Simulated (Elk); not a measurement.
# BeTe (F-43m) in Elk: further runs

Aim: see how the results for BeTe move with the level of theory and the settings. Levels: LDA, TB-mBJ. Tasks: band structure.

Program: Elk 11.2.3 (patched build). These are calculated values, not measurements. Logs are shortened: lines on timing, memory, paths and dates and some standing lists are left out, and cuts for length are marked.

## Step 1: Starting point

It takes space group F-43m (No. 216, cubic). The conventional cell has a = 5.540 Å, b = 5.540 Å, c = 5.540 Å, α = 90.00°, β = 90.00°, γ = 90.00°. Te (site symmetry -43m) is surrounded by 4 Be at 2.40 Å. Be (site symmetry -43m) has 4 Te at 2.40 Å as nearest neighbours.

## Step 2: Band structure, LDA

Contents of elk.in:

```
tasks
  0
  21

xctype
  3

rgkmax
  8.0

gmaxvr
  14.0

lmaxapw
  9

lmaxo
  8

nrmtscf
  1.5

nempty
  8

epspot
  1e-06

epsengy
  1e-05

maxscl
  120

stype
  3

swidth
  0.001837466

tforce
  .true.

plot1d
  10 80
  0.0 0.0 0.0
  0.5 0.0 0.5
  0.5 0.25 0.75
  0.375 0.375 0.75
  0.0 0.0 0.0
  0.5 0.5 0.5
  0.625 0.25 0.625
  0.5 0.25 0.75
  0.5 0.5 0.5
  0.375 0.375 0.75

sppath
  './'

avec
  0.00000000000 5.23454136521 5.23454136521
  5.23454136521 0.00000000000 5.23454136521
  5.23454136521 5.23454136521 0.00000000000

atoms
  2
  'Te.in'
  1
  0.7500000000 0.7500000000 0.7500000000   0.000 0.000 0.000
  'Be.in'
  1
  0.0000000000 0.0000000000 0.0000000000   0.000 0.000 0.000

ngridk
  8 8 8
```

Contents of Te.in:

```
 'Te'                                       : spsymb
 'tellurium'                                : spname
  -52.0000                                  : spzn
   232600.5708                              : spmass
  0.277350E-06    2.5000    40.9670    600    : rminsp, rmt, rmaxsp, nrmt
  17                                        : nstsp
   1   0   1   2.00000  T                   : nsp, lsp, ksp, occsp, spcore
   2   0   1   2.00000  T
   2   1   1   2.00000  T
   2   1   2   4.00000  T
   3   0   1   2.00000  T
   3   1   1   2.00000  T
   3   1   2   4.00000  T
   3   2   2   4.00000  T
   3   2   3   6.00000  T
   4   0   1   2.00000  T
   4   1   1   2.00000  T
   4   1   2   4.00000  T
   4   2   2   4.00000  F
   4   2   3   6.00000  F
   5   0   1   2.00000  F
   5   1   1   2.00000  F
   5   1   2   2.00000  F
   1                                        : apword
    0.1500   0  F                           : apwe0, apwdm, apwve
   0                                        : nlx
   5                                        : nlorb
   0   2                                    : lorbl, lorbord
    0.1500   0  F                           : lorbe0, lorbdm, lorbve
    0.1500   1  F
   1   2                                    : lorbl, lorbord
    0.1500   0  F                           : lorbe0, lorbdm, lorbve
    0.1500   1  F
   2   2                                    : lorbl, lorbord
    0.1500   0  F                           : lorbe0, lorbdm, lorbve
    0.1500   1  F
   2   2                                    : lorbl, lorbord
    0.1500   0  F                           : lorbe0, lorbdm, lorbve
   -1.5022   0  T
   0   2                                    : lorbl, lorbord
    0.1500   0  F                           : lorbe0, lorbdm, lorbve
   -0.5594   0  T
```

Contents of Be.in:

```
 'Be'                                       : spsymb
 'beryllium'                                : spname
  -4.00000                                  : spzn
   16428.20280                              : spmass
  0.100000E-05    1.7300    40.4673    300    : rminsp, rmt, rmaxsp, nrmt
   2                                        : nstsp
   1   0   1   2.00000  T                   : nsp, lsp, ksp, occsp, spcore
   2   0   1   2.00000  F
   1                                        : apword
    0.1500   0  F                           : apwe0, apwdm, apwve
   0                                        : nlx
   2                                        : nlorb
   0   2                                    : lorbl, lorbord
    0.1500   0  F                           : lorbe0, lorbdm, lorbve
    0.1500   1  F
   1   2                                    : lorbl, lorbord
    0.1500   0  F                           : lorbe0, lorbdm, lorbve
    0.1500   1  F
```

Potentials or basis: APW+lo.

Command:

```console
$ OMP_NUM_THREADS=2 elk
```

INFO.OUT:

```text
┌─────────────────────────┐
│ Elk code version 11.2.3 │
└─────────────────────────┘

All units are atomic (Hartree, Bohr, etc.)

┌─────────────────────────────────────────────────┐
│ Ground-state run starting from atomic densities │
└─────────────────────────────────────────────────┘

Lattice vectors :
   0.000000000       5.234541365       5.234541365
   5.234541365       0.000000000       5.234541365
   5.234541365       5.234541365       0.000000000

Reciprocal lattice vectors :
 -0.6001657900      0.6001657900      0.6001657900
  0.6001657900     -0.6001657900      0.6001657900
  0.6001657900      0.6001657900     -0.6001657900

Unit cell volume      :    286.8572984
Brillouin zone volume :   0.8647164106

Muffin-tin inner radius fraction :   0.1000000000E-01

Nuclei treated as point charges

Species : 1 (Te)
 parameters loaded from : Te.in
 name : tellurium
 nuclear charge    :   -52.00000000
 electronic charge :    52.00000000
 atomic mass :    232600.5708
 muffin-tin radius :    2.500000000
 number of radial points in muffin-tin :    897
 inner part over the whole radius :   0.9872005277E-02
 number on inner part of muffin-tin    :    645
 approximate nuclear radius :   0.8944870508E-04
 number of mesh points to nuclear radius :    338
 atomic positions (lattice), magnetic fields (Cartesian) :
  1 :   0.00000000  0.00000000  0.00000000    0.00000000  0.00000000  0.00000000

Species : 2 (Be)
 parameters loaded from : Be.in
 name : beryllium
 nuclear charge    :   -4.000000000
 electronic charge :    4.000000000
 atomic mass :    16428.20280
 muffin-tin radius :    1.730000000
 number of radial points in muffin-tin :    449
 inner part over the whole radius :   0.9898789166E-02
 number on inner part of muffin-tin    :    309
 approximate nuclear radius :   0.4290726161E-04
 number of mesh points to nuclear radius :    127
 atomic positions (lattice), magnetic fields (Cartesian) :
  1 :   0.25000000  0.25000000  0.25000000    0.00000000  0.00000000  0.00000000

Total number of atoms per unit cell :    2
Total muffin-tin volume :    87.13821720
 ratio of muffin-tin to unit cell volume :   0.3037685207

Spin treatment :
 spin-unpolarised

Number of Bravais lattice symmetries :   48
Number of crystal symmetries         :   24
Crystal has no inversion symmetry
Complex Hermitian eigensolver will be used

k-point grid :      8     8     8
k-point offset :    0.000000000       0.000000000       0.000000000
[... 92 lines left out ...]
 total in muffin-tins        :    52.56533105
 total calculated charge     :    55.99748243
 total charge                :    56.00000000
 error                       :   0.2517566415E-02

┌─────────────────┐
│ Loop number : 2 │
└─────────────────┘

Energies :
 Fermi                       :     0.12385126781419
 sum of occupied eigenvalues :     -4136.3458283993
 electron kinetic            :      7193.0593972111
 core electron kinetic       :      7024.0190841968
 Coulomb                     :     -13826.240372418
 Coulomb potential           :     -11096.741469106
 nuclear-nuclear             :     -611.53543858764
 electron-nuclear            :     -15341.205635954
 Madelung                    :     -8277.8696378646
 xc potential                :     -232.66375650399
 exchange                    :     -167.94951056163
 correlation                 :     -5.2429332118942
 electron entropic           :    -0.87753645115568E-11
 total energy                :     -6806.3734189802
[... 9 lines left out ...]
Charges :
 core                        :    38.00000000
 valence                     :    18.00000000
 interstitial                :    3.434412786
 muffin-tins (core leakage)
  species : 1 (Te)
   atom 1                    :    49.79249229     (  0.7465024419E-03)
  species : 2 (Be)
   atom 1                    :    2.773094923     (  0.1806831487E-02)
 total in muffin-tins        :    52.56558721
 total calculated charge     :    55.99748257
 total charge                :    56.00000000
 error                       :   0.2517430445E-02

RMS change in Kohn-Sham potential (target) :   0.5941939654E-01 (  0.1000000000E-05)
Absolute change in total energy (target)   :   0.7821174361E-01 (  0.1000000000E-04)

[... 12 loops left out; their totals and residuals stand in TOTENERGY.OUT and RMSDVS.OUT ...]

┌──────────────────┐
│ Loop number : 15 │
└──────────────────┘

Energies :
 Fermi                       :     0.22806078304456
 sum of occupied eigenvalues :     -4131.3498683163
 electron kinetic            :      7194.5092489748
 core electron kinetic       :      7024.4223575558
 Coulomb                     :     -13827.204973554
 Coulomb potential           :     -11096.137439105
 nuclear-nuclear             :     -611.53543858764
 electron-nuclear            :     -15343.836482384
 Madelung                    :     -8279.1362540010
 xc potential                :     -229.72167818600
 exchange                    :     -167.98850130572
 correlation                 :     -5.2434851716338
 electron entropic           :    -0.17751976931194E-10
 total energy                :     -6805.9277110561
[... 9 lines left out ...]
Charges :
 core                        :    38.00000000
 valence                     :    18.00000000
 interstitial                :    3.449000479
 muffin-tins (core leakage)
  species : 1 (Te)
   atom 1                    :    49.86501093     (  0.7240914292E-03)
  species : 2 (Be)
   atom 1                    :    2.685988589     (  0.1770654815E-02)
 total in muffin-tins        :    52.55099952
 total calculated charge     :    55.99753264
 total charge                :    56.00000000
 error                       :   0.2467357432E-02

RMS change in Kohn-Sham potential (target) :   0.9905275697E-08 (  0.1000000000E-05)
Absolute change in total energy (target)   :   0.2719655640E-05 (  0.1000000000E-04)

Convergence targets achieved

┌──────────────────┐
│ Loop number : 16 │
└──────────────────┘

Energies :
 Fermi                       :     0.22806077906503
 sum of occupied eigenvalues :     -4131.3498685093
 electron kinetic            :      7194.5092484341
 core electron kinetic       :      7024.4223572124
 Coulomb                     :     -13827.204973375
 Coulomb potential           :     -11096.137438837
 nuclear-nuclear             :     -611.53543858764
 electron-nuclear            :     -15343.836482253
 Madelung                    :     -8279.1362539560
 xc potential                :     -229.72167810604
 exchange                    :     -167.98850130605
 correlation                 :     -5.2434851722138
 electron entropic           :    -0.17751949428823E-10
 total energy                :     -6805.9277114188
[... 9 lines left out ...]
Charges :
 core                        :    38.00000000
 valence                     :    18.00000000
 interstitial                :    3.449000433
 muffin-tins (core leakage)
  species : 1 (Te)
   atom 1                    :    49.86501096     (  0.7240914331E-03)
  species : 2 (Be)
   atom 1                    :    2.685988605     (  0.1770654836E-02)
 total in muffin-tins        :    52.55099957
 total calculated charge     :    55.99753264
 total charge                :    56.00000000
 error                       :   0.2467357453E-02

┌──────────────────────────────┐
│ Self-consistent loop stopped │
└──────────────────────────────┘

Warning : core states of species 1 leak from the muffin-tin :   0.7240914331E-03

Warning : core states of species 2 leak from the muffin-tin :   0.1770654836E-02

Warning : forces by one radial function for each l from d on (see nxlo)

Wrote STATE.OUT

Forces :
 species :    1 (Te)
  atom :    1
   Hellmann-Feynman          :     0.00000000    0.00000000   -0.00000000
   IBS                       :    -0.00000000   -0.00000000    0.00000000
   total force               :    -0.00000000    0.00000000   -0.00000000
   total magnitude           :     0.00000000
 species :    2 (Be)
  atom :    1
   Hellmann-Feynman          :    -0.00000000    0.00000000    0.00000000
   IBS                       :     0.00000000   -0.00000000   -0.00000000
   total force               :     0.00000000   -0.00000000    0.00000000
   total magnitude           :     0.00000000
```

Wall time 22 s (2 threads of Arm Neoverse V2, shared host); peak memory 0.09 GiB.

What came out:

* Free energy: -185198.7277 eV
* Band gap on the k mesh: 1.77 eV, indirect (least direct gap 3.58 eV)
* Band gap along the path: 1.77 eV, indirect (least direct gap 3.58 eV)

Levels at the corners of the path, in eV from the valence-band top:
| point | band 7 | band 8 | band 9 | band 10 | band 11 | band 12 |
| --- | --- | --- | --- | --- | --- | --- |
| Γ | 0.00 | 0.00 | 0.00 | 3.58 | 3.58 | 3.58 |
| X | -5.33 | -2.82 | -2.82 | 1.77 | 2.62 | 10.01 |
| W | -4.73 | -3.97 | -3.45 | 5.25 | 5.50 | 5.62 |
| K | -4.94 | -4.16 | -2.39 | 2.59 | 5.29 | 8.08 |
| Γ | 0.00 | 0.00 | 0.00 | 3.58 | 3.58 | 3.58 |
| L | -5.84 | -1.21 | -1.21 | 3.20 | 4.58 | 4.58 |
| U | -4.94 | -4.16 | -2.39 | 2.59 | 5.29 | 8.08 |
| W | -4.73 | -3.97 | -3.45 | 5.25 | 5.50 | 5.62 |
| L | -5.84 | -1.21 | -1.21 | 3.20 | 4.58 | 4.58 |
| K | -4.94 | -4.16 | -2.39 | 2.59 | 5.29 | 8.08 |

Caveat: spin-orbit coupling is left out, which moves the levels of the heavy elements; some core charge leaks from the spheres. A hybrid or GW would open this gap; LDA tends to underestimate it.

## Step 3: Band structure, TB-mBJ

Edit elk.in of step 2 so:

```diff
@@ -5,3 +5,3 @@
 xctype
-  3
+  100 208 12
 
@@ -25,5 +25,2 @@
 
-epspot
-  1e-06
-
 epsengy
@@ -40,3 +37,9 @@
 
-tforce
+mixtype
+  1
+
+beta0
+  0.15
+
+metagga
   .true.
```

Te.in is that of step 2.

Be.in is that of step 2.

Potentials or basis: APW+lo.

Command:

```console
$ OMP_NUM_THREADS=2 elk
```

INFO.OUT:

```text
┌─────────────────────────┐
│ Elk code version 11.2.3 │
└─────────────────────────┘

All units are atomic (Hartree, Bohr, etc.)

┌─────────────────────────────────────────────────┐
│ Ground-state run starting from atomic densities │
└─────────────────────────────────────────────────┘

Lattice vectors :
   0.000000000       5.234541365       5.234541365
   5.234541365       0.000000000       5.234541365
   5.234541365       5.234541365       0.000000000

Reciprocal lattice vectors :
 -0.6001657900      0.6001657900      0.6001657900
  0.6001657900     -0.6001657900      0.6001657900
  0.6001657900      0.6001657900     -0.6001657900

Unit cell volume      :    286.8572984
Brillouin zone volume :   0.8647164106

Muffin-tin inner radius fraction :   0.1000000000E-01

[... 236 lines left out ...]
 error                       :   0.1916864292E-02

Tran-Blaha '09 constant c :    1.180584451

RMS change in Kohn-Sham potential (target) :   0.5290429463E-02 (   1000000.000    )
Absolute change in total energy (target)   :   0.7172020560E-06 (  0.1000000000E-05)

Convergence targets achieved

┌──────────────────┐
│ Loop number : 19 │
└──────────────────┘

Energies :
 Fermi                       :     0.23064527783090
 sum of occupied eigenvalues :     -4142.6844085523
 electron kinetic            :      7207.2701029996
 core electron kinetic       :      7039.5756075590
 Coulomb                     :     -13839.712857411
 Coulomb potential           :     -11107.046363054
 nuclear-nuclear             :     -611.53543889611
 electron-nuclear            :     -15357.909411278
 Madelung                    :     -8286.1896758834
 xc potential                :     -242.90814849755
 exchange                    :      0.0000000000000
 correlation                 :      0.0000000000000
 electron entropic           :    -0.36697431083367E-11
 total energy                :     -6632.4427544110
[... 10 lines left out ...]
 core                        :    38.00000000
 valence                     :    18.00000000
 interstitial                :    3.453305445
 muffin-tins (core leakage)
  species : 1 (Te)
   atom 1                    :    49.91988190     (  0.6856160214E-03)
  species : 2 (Be)
   atom 1                    :    2.626812656     (  0.1267890407E-02)
 total in muffin-tins        :    52.54669456
 total calculated charge     :    55.99808314
 total charge                :    56.00000000
 error                       :   0.1916864225E-02

Tran-Blaha '09 constant c :    1.180584451

┌──────────────────────────────┐
│ Self-consistent loop stopped │
└──────────────────────────────┘

Warning : core states of species 1 leak from the muffin-tin :   0.6856160214E-03

Warning : core states of species 2 leak from the muffin-tin :   0.1267890407E-02

Wrote STATE.OUT
```

stdout:

```text
┌─────────────────────────────────┐
│ Elk code version 11.2.3 started │
└─────────────────────────────────┘

Info(readinput): parameters set by metagga option
 lmaxi : 2
 gmaxvr :    16.00000000
 nrmtscf :    3.000000000
 msmgmt : 4
 epspot :    1000000.000
 epsengy :   0.1000000000E-05
 rminall :   0.1000000000E-04

┌──────────────────┐
│ Current task : 0 │
└──────────────────┘

Info(findsymcrys): atomic basis shift (lattice) :
  0.2500000000      0.2500000000      0.2500000000
See GEOMETRY.OUT for new atomic positions

┌───────────────────┐
│ Current task : 21 │
└───────────────────┘

Info(bandstr):
 Band structure plot written to BAND_Sss_Aaaaa.OUT
 for all species and atoms

 Columns in the file are :
  distance, eigenvalue, total atomic character, l character (l = 0...3)

 Fermi energy is at zero in plot

 Vertex location lines written to BANDLINES.OUT

┌──────────────────┐
│ Elk code stopped │
└──────────────────┘
```

Wall time 79 s (2 threads of Arm Neoverse V2, shared host); peak memory 0.15 GiB.

Results:

| Item | Value |
| --- | --- |
| Band gap on the k mesh | 2.52 eV, indirect (least direct gap 4.15 eV) |
| Band gap along the path | 2.52 eV, indirect (least direct gap 4.15 eV) |

Levels at the corners of the path, in eV from the valence-band top:
| point | band 7 | band 8 | band 9 | band 10 | band 11 | band 12 |
| --- | --- | --- | --- | --- | --- | --- |
| Γ | 0.00 | 0.00 | 0.00 | 4.15 | 4.15 | 4.15 |
| X | -5.21 | -2.68 | -2.68 | 2.52 | 3.07 | 11.01 |
| W | -4.66 | -3.74 | -3.21 | 5.77 | 6.07 | 6.47 |
| K | -4.84 | -3.91 | -2.25 | 3.21 | 5.85 | 8.79 |
| Γ | 0.00 | 0.00 | 0.00 | 4.15 | 4.15 | 4.15 |
| L | -5.63 | -1.14 | -1.14 | 3.82 | 5.09 | 5.09 |
| U | -4.84 | -3.91 | -2.25 | 3.21 | 5.85 | 8.79 |
| W | -4.66 | -3.74 | -3.21 | 5.77 | 6.07 | 6.47 |
| L | -5.63 | -1.14 | -1.14 | 3.82 | 5.09 | 5.09 |
| K | -4.84 | -3.91 | -2.25 | 3.21 | 5.85 | 8.79 |

Caveat: this is a model potential without an energy functional, so only levels have meaning; spin-orbit coupling is left out, which moves the levels of the heavy elements; some core charge leaks from the spheres.
